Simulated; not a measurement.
# How far is PAW off for HfS$_{2}$?

```xyz
3
Lattice="3.6397 0.0000 0.0000 -1.8198 3.1520 0.0000 0.0000 0.0000 6.0556" Properties=species:S:1:pos:R:3 pbc="T T T"
Hf    0.0000    0.0000    0.0000
S     1.8198    1.0507    4.6262
S     0.0000    2.1014    1.4294
```

Atom numbers follow the list: Hf1, S2, S3.

The cell is the one relaxed in the Materials Project (mp-985829), not relaxed further here; entries there can be hypothetical.

Spin–orbit coupling is left out, though it moves levels of the heavy atoms by tenths of an eV or more.

Levels of theory: DFT, r2SCAN, PAW with the program's default frozen-core files, scalar-relativistic; DFT, r2SCAN, all-electron PAW with datasets made for the crystal, scalar-relativistic; DFT, r2SCAN, all-electron LAPW, scalar-relativistic.

For PAW: a Γ-centred 8×8×4 k mesh, Fermi–Dirac smearing of 0.02 eV, cutoff 500 eV, no spin polarisation; the PAW files were made with PBE, and the program remakes their frozen cores for this functional. The crystal-made all-electron datasets (AE datasets) take a cutoff of 380 eV at this cell. LAPW targets a basis error of 1 meV/atom. The runs share mesh, smearing and spin set-up. Plane-wave (PAW) pressures include the program's estimate of the Pulay term.

Stress and pressure are positive in compression.

No spin–orbit coupling: at heavy atoms the gradients can be off by tens of per cent for that reason.

Levels count from the top of the valence band.

| quantity | PAW | AE datasets | LAPW |
| --- | --- | --- | --- |
| pressure (GPa) | 0.71 | 0.73 | 0.73 |
| force on S2, z (eV/Å) | ? | -0.075 | -0.075 |
| band gap (eV) | 1.505 | 1.502 | 1.502 |
| highest filled level at Γ (eV) | -0.055 | -0.054 | -0.054 |
| lowest empty level at Γ (eV) | 2.343 | 2.340 | 2.340 |
| highest filled level at L (eV) | -0.941 | -0.942 | -0.942 |
| lowest empty level at L (eV) | 1.505 | 1.502 | 1.502 |
| highest filled level at K (eV) | -1.700 | -1.700 | -1.700 |
| lowest empty level at K (eV) | 2.986 | 2.983 | 2.983 |
| field gradient Vzz at Hf1 (10²¹ V/m²) | ? | ? | – |
| field gradient Vzz at S2 (10²¹ V/m²) | -0.55 | -0.55 | – |

What belongs in the row "force on S2, z (eV/Å)", column "PAW"?

-0.071.

Fill in "AE datasets" for the row "field gradient Vzz at Hf1 (10²¹ V/m²)".

-1.07.

Give the missing entry: row "field gradient Vzz at Hf1 (10²¹ V/m²)", column "PAW".

-0.86.

Run times: 3 timed runs behind this (inputs of 3 atoms) took 39 to 61 s of wall time each, on one thread (processor not recorded). The program was a development build.
